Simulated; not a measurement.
AlGaAs2: do energies and stresses tell the same story?

The calculation used DFT r2SCAN, scalar-relativistic, plane waves, PAW.

Cutoff 500 eV; k points 12×12×12 on the computed 4-atom cell (Γ-centred); Gaussian smearing, width 0.02 eV; no spin polarisation.

Relaxed cell: R3m, a = 4.012 Å, b = 4.012 Å, c = 19.651 Å, α = 90.00°, β = 90.00°, γ = 120.00°, 4 atoms in the primitive cell. Whether it is the stable form of this composition wasn't checked.

Energies at zero smearing and pressures from the stress tensor, at volumes with shape and atoms relaxed:
```
V (Å³/atom) E − E(first) (meV/atom) P (GPa)
     21.455                     0.00     5.26
     22.140                   -16.24     2.42
     22.825                   -21.28     0.00
     23.510                   -16.80    -2.05
     24.194                    -4.22    -3.79
```

Task: Check P = −dE/dV between neighbouring volumes, and get the bulk modulus from the pressures alone.

Result: With 1 eV/Å³ = 160.2 GPa:
| middle V (Å³/atom) | −ΔE/ΔV (GPa) | mean P (GPa) |
| --- | --- | --- |
| 21.798 | 3.800 | 3.838 |
| 22.483 | 1.179 | 1.212 |
| 23.167 | -1.049 | -1.022 |
| 23.852 | -2.943 | -2.919 |

The two differ by 0.04 GPa at most. The mean of two end pressures misses the average over a step by about ΔV² P″/12, up to 0.04 GPa here; with that taken off 0.00 GPa remains. Around V = 22.825 Å³/atom, the two neighbours give B = −V ΔP/ΔV = 22.825 × 4.47 / 1.369 = 74.4 GPa, against B0 = 74.1 GPa from the Birch–Murnaghan fit of the energies.

Wall-clock times with 4 atoms in the input, where recorded: r2SCAN fixed-volume relaxation (4 runs), 75 s to 2.2 min each; r2SCAN cell relaxation, 2.3 min; r2SCAN single point, 3.1 min. They ran on one thread of Intel Xeon 6975P-C (Granite Rapids). Launch command: `dft run input.yaml --threads 1 --pin off --max-ram 2560MiB --backend cpu --events-out ev --progress --plain --runs-dir out`. This isn't a like-for-like benchmark. The hosts were shared, and the program was a development build.
